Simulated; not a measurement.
Put CsYZnTe3 in P-6m2 (No. 187): Cs on 1a; Y on 1c; Zn on 1e; Te on 3k. The cell of CsYZnTe3 is invented: species swapped into a database cell of YSiBRh3, with Cs on the Y sites, Zn on the Si sites, Y on the B sites and Te on the Rh sites.

Method: DFT PBE, scalar-relativistic, plane waves, PAW. Cutoff 420 eV, Γ-centred mesh, Gaussian smearing, no spin polarisation.

The zero of energy is the elements' standard structures at the same level; no fitted shifts are applied.

Question: Which cell and coordinates does it relax to?

Answer:

Space group P-6m2 (No. 187). a = 7.943 Å, b = 7.943 Å, c = 3.950 Å, α = 90.00°, β = 90.00°, γ = 120.00°
```json
{"atom": "Cs", "site": "1a", "symmetry": "-6m2", "x": "0.0000", "y": "0.0000", "z": "0.0000"}
{"atom": "Y", "site": "1c", "symmetry": "-6m2", "x": "0.3333", "y": "0.6667", "z": "0.0000"}
{"atom": "Zn", "site": "1e", "symmetry": "-6m2", "x": "0.6667", "y": "0.3333", "z": "0.0000"}
{"atom": "Te", "site": "3k", "symmetry": "mm2", "x": "0.9878", "y": "0.4939", "z": "0.5000"}
```

Cs has 2 Cs at 3.95 Å, 12 Te at 4.44 Å, 3 Zn at 4.59 Å and 3 Y at 4.59 Å; Y has 6 Te at 3.09 Å, 2 Y at 3.95 Å, 3 Cs at 4.59 Å and 3 Zn at 4.59 Å; around Zn lie 6 Te at 2.96 Å; Te has 2 Zn at 2.96 Å, 2 Y at 3.09 Å, 6 Te at 3.83–4.12 Å and 4 Cs at 4.44 Å. Another local minimum with the same sites may exist.

Question: Where does its energy lie, and is it a metal?

Answer: The formation energy is −0.76 eV/atom and the gap on the 6×6×8 mesh of the 6-atom cell is 0 eV (a metal).

The last run used Gaussian smearing of 0.10 eV. These runs have no spin–orbit coupling, which can matter for Te. The reference form of Te is held partly by dispersion forces, which this level lacks. Symmetry constrained the relaxation, so the result can be a saddle point. Another cell of the same search, in R3m, lies 111 meV/atom lower, so this cell isn't the stable form at this level. A measured cell (COD), relaxed alike (Cmcm), lies 253 meV/atom below the lowest cell that the search refined.

Cost: 4 of the runs behind this (PBE cell relaxation; inputs of 6 to 12 atoms) needed 59 s to 5.2 min of wall time each, on one thread of Intel Xeon at 2.7 GHz. Launch command: `dft run input.yaml --threads 1 --pin off --max-ram 2560MiB --backend cpu --events-out ev --progress --plain --runs-dir out`. The hosts were shared with other jobs. The program was a development build.
